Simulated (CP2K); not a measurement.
The system is TaN.

```
Ta N
1.0
     5.18500    0.00000    0.00000
    -2.59250    4.49034    0.00000
     0.00000    0.00000    2.90800
Ta N
3 3
Direct
  0.01824 0.87068 0.02646
  0.53686 0.84505 0.55472
  0.63321 0.37848 0.39035
  0.40205 0.92496 0.89132
  0.48420 0.50549 0.07476
  0.92543 0.47533 0.06239
```

The cell isn't the ideal one: all atoms moved at random.

Program: CP2K 2026.2. Alike in all runs: task single point; potentials or basis POTENTIAL_UZH Ta GTH-PBE-q13, N GTH-PBE-q5; DZVP-MOLOPT-PBE-GTH basis; no spin polarisation; cell all atoms moved at random; k mesh 6 × 6 × 9; smearing fermi-dirac 0.05 eV.

Question: Order these runs on this cell by their pressure, lowest first.
A. level revPBE+D3(BJ); cutoff radius of the dispersion sum (A) 20
B. level revPBE
C. level revPBE+D4; cutoff radius of the dispersion sum (A) 20

Answer: A (135.1 GPa), C (138.8 GPa), B (147.3 GPa).

Caveats: the pressure on the cell as given is tens of GPa; the potentials were made for another functional, which shifts forces and pressure; the basis of atomic orbitals isn't converged, which shifts pressures, moduli and gaps; pairwise dispersion overbinds metals, which lowers pressure and volume (some runs).

Wall times with 6 atoms in the input: revPBE single point, 2.6 min; revPBE+D3(BJ) single point, 2.6 min; revPBE+D4 single point, 2.6 min. They ran on one thread of Arm Neoverse V2. Launch command: `OMP_NUM_THREADS=1 cp2k.psmp -i tan_scf.inp -o tan_scf.out`. This isn't a like-for-like benchmark. The hosts were shared, so the times are rough.
